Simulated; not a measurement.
YSF: competing structures

All numbers below come from DFT PBE, scalar-relativistic, plane waves, PAW. Settings: cutoff 420 eV, Γ-centred meshes no coarser than 0.19 Å⁻¹ for metals and 0.3 Å⁻¹ for insulators (2π included), Gaussian smearing.

All energies are static (0 K, no zero-point motion). The comparison covers the computed candidates alone. No run is spin-polarised.

```csv
#,started from,space group,atoms,V (Å³/atom),ΔE (meV/atom),gap on mesh (eV)
1,database cell,P4/nmm (No. 129),6,16.4,0,1.33
2,database cell,P6_3/mmc (No. 194),12,20.0,23,2.58
3,"sites of a reported RbAuS cell, changed",P6_3/mmc (No. 194),6,17.0,68,2.14
```

The lowest structure: Space group P4/nmm (No. 129), tetragonal, a = 3.788 Å, c = 6.870 Å. Around Y lie 4 F at 2.46 Å and 5 S at 2.82–2.85 Å; around S lie 5 Y at 2.82–2.85 Å, 4 F at 3.10 Å and 4 S at 3.33 Å (next S at 3.79 Å); F is coordinated by 4 Y at 2.46 Å, 4 F at 2.68 Å and 4 S at 3.10 Å. Its energy against the elements is -3.006 eV/atom. Formation energies are uncorrected and refer to the lowest elemental structures computed at the same level (F₂ as a molecule).

```
Y S F
1.0
     3.78784    0.00000    0.00000
     0.00000    3.78784    0.00000
     0.00000    0.00000    6.86994
Y S F
2 2 2
Direct
  0.00000 0.50000 0.22856
  0.50000 0.00000 0.77145
  0.00000 0.50000 0.64346
  0.50000 0.00000 0.35654
  0.00000 0.00000 0.00000
  0.50000 0.50000 0.00000
```

The second: Space group P6_3/mmc (No. 194), hexagonal, a = 4.066 Å, c = 16.807 Å. Y on Wyckoff site c (2 atoms of the primitive cell) has 6 F at 2.35 Å and 2 S at 2.76 Å; around Y on Wyckoff site a (2 atoms of the primitive cell) lie 6 S at 2.75 Å; S is coordinated by 4 Y at 2.75–2.76 Å; F on Wyckoff site d (2 atoms of the primitive cell) has 3 Y at 2.35 Å and 3 F at 2.35 Å.

Timing: 9 of the runs behind this (inputs of 2 to 32 atoms) took 3.8 s to 1.8 min of wall time each (median 25 s), on 1 to 10 threads of various Arm Neoverse and Intel Xeon processors (where recorded). Of these: PBE relaxation (2 atoms), 25 s on one thread; PBE cell relaxation (5 runs, 2 to 32 atoms), 13 s to 1.8 min each on 1 to 2 threads. Each time covers all that its run computed. Some hosts were shared, and the program was a development build.
